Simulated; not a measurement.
# HBr (Cmc2_1), generalised stacking fault

Theory: DFT PBEsol, scalar-relativistic, plane waves, PAW. Cutoff 420 eV, Γ-centred 5×5×2 k-points, Gaussian smearing of 0.05 eV. No spin polarisation. Energies are free energies at this smearing, counted from the undisturbed cell; pressure is positive in compression.

Zero of the scan (relaxed at this level; it needn't be the usual structure):

```yaml
crystal:
  lattice:
    - [-3.29802, -2.65444, 0.00000]
    - [0.00000, 0.00000, -5.19607]
    - [6.59604, -10.61776, 0.00000]
  atoms:
    - { symbol: H, position: [0.64024, 0.19255, 0.15347] }
    - { symbol: H, position: [0.30690, 0.19255, 0.48680] }
    - { symbol: H, position: [0.97357, 0.19255, 0.82014] }
    - { symbol: H, position: [0.02643, 0.69255, 0.84656] }
    - { symbol: H, position: [0.69310, 0.69255, 0.17990] }
    - { symbol: H, position: [0.35976, 0.69255, 0.51323] }
    - { symbol: Br, position: [0.50869, 0.98645, 0.08769] }
    - { symbol: Br, position: [0.17536, 0.98645, 0.42103] }
    - { symbol: Br, position: [0.84202, 0.98645, 0.75436] }
    - { symbol: Br, position: [0.15798, 0.48645, 0.91234] }
    - { symbol: Br, position: [0.82464, 0.48645, 0.24567] }
    - { symbol: Br, position: [0.49131, 0.48645, 0.57901] }
```

The cell holds molecules and no dispersion correction was added, so their binding is poorly described.

The cut lies on the cell's a–b face, a (1 1 0) plane (indices in the standard cell, whose axes needn't be the Cartesian ones shown) of area 22.00 Å², between layers 2.18 Å apart. Vector c is tilted by f times 0·a + 1·b (length 5.196 Å) with the atoms' Cartesian places fixed: one unrelaxed fault a cell.

```
     f  γ (mJ/m²)
0.0000          0
0.1000         18
0.2000         90
0.3000        241
0.4000        432
0.5000        526
```

Q: Predict the shear traction, the slope of γ along the slip (GPa) at each point.

A:
```
     f shear traction, the slope of γ along the slip (GPa)
0.0000                                                  0.0
0.1000                                                  0.8
0.2000                                                  2.1
0.3000                                                  3.6
0.4000                                                  3.2
0.5000                                                  0.0
```

Cost: 6 runs of about 0.56 core-minutes in all, on AMD EPYC 9R45 (Zen 5) (shared hosts).